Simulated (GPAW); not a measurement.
The system is ZnS (Wurtzite-2H).

```
Zn S
1.0
     3.81100    0.00000    0.00000
    -1.90550    3.30042    0.00000
     0.00000    0.00000    6.23400
Zn S
2 2
Direct
  0.66667 0.33333 0.50000
  0.33333 0.66667 0.00000
  0.66667 0.33333 0.88500
  0.33333 0.66667 0.38500
```

| Quantity | Value |
| --- | --- |
| Program | GPAW 26.7.0 |
| Task | relaxation of cell and atoms |
| Functional | PBEsol |
| Dispersion | D3(BJ) |
| Potentials or basis | PAW data sets generated in the run's folder for this functional |
| Cutoff | 600 eV |
| Basis | pw |
| k mesh | 6 × 6 × 3 |
| Occupations | fermi-dirac, width 0.05 eV |
| Spin | no spin polarisation |

At the start: pressure -3.4 GPa; volume 19.60 Å³/atom.

Q: How do energy, volume and symmetry change on relaxing?

A: Over 11 steps the energy falls by 15.4 meV/atom and the volume is 18.70 Å³/atom (-4.6 %); space group P6_3mc (No. 186, to 0.05 Å).

The path:
| step | energy change (eV) | largest force (eV/Å) | pressure (GPa) | volume (Å³) |
| --- | --- | --- | --- | --- |
| 1 | 0.0000 | 0.3112 | -3.41 | 78.41 |
| 2 | -0.0127 | 0.2738 | -3.14 | 78.06 |
| 3 | -0.0528 | 0.2205 | -0.13 | 74.97 |
| 4 | -0.0579 | 0.0452 | -0.88 | 75.62 |
| 5 | -0.0588 | 0.0453 | -0.69 | 75.45 |
| 6 | -0.0609 | 0.0004 | 0.09 | 74.73 |
| 7 | -0.0610 | 0.0109 | 0.08 | 74.74 |
| 8 | -0.0610 | 0.0222 | 0.05 | 74.76 |
| 9 | -0.0612 | 0.0280 | 0.03 | 74.79 |
| 10 | -0.0614 | 0.0257 | -0.01 | 74.82 |
| 11 | -0.0615 | 0.0126 | -0.02 | 74.82 |

Final structure:
```yaml
crystal:
  lattice:
    - [3.74670, 0.00000, 0.00000]
    - [-1.87335, 3.24474, 0.00000]
    - [0.00000, 0.00000, 6.15424]
  atoms:
    - { symbol: Zn, position: [0.66667, 0.33333, 0.50542] }
    - { symbol: Zn, position: [0.33333, 0.66667, 0.00542] }
    - { symbol: S, position: [0.66667, 0.33333, 0.87959] }
    - { symbol: S, position: [0.33333, 0.66667, 0.37958] }
```

Caveat: the real-space grid changes only in steps as the cell moves.

Cost: the PBEsol+D3(BJ) cell relaxation behind this (4 atoms in its input) needed 3.5 min of wall time on one thread of Arm Neoverse V2. The host was shared with other jobs, which can slow a run.
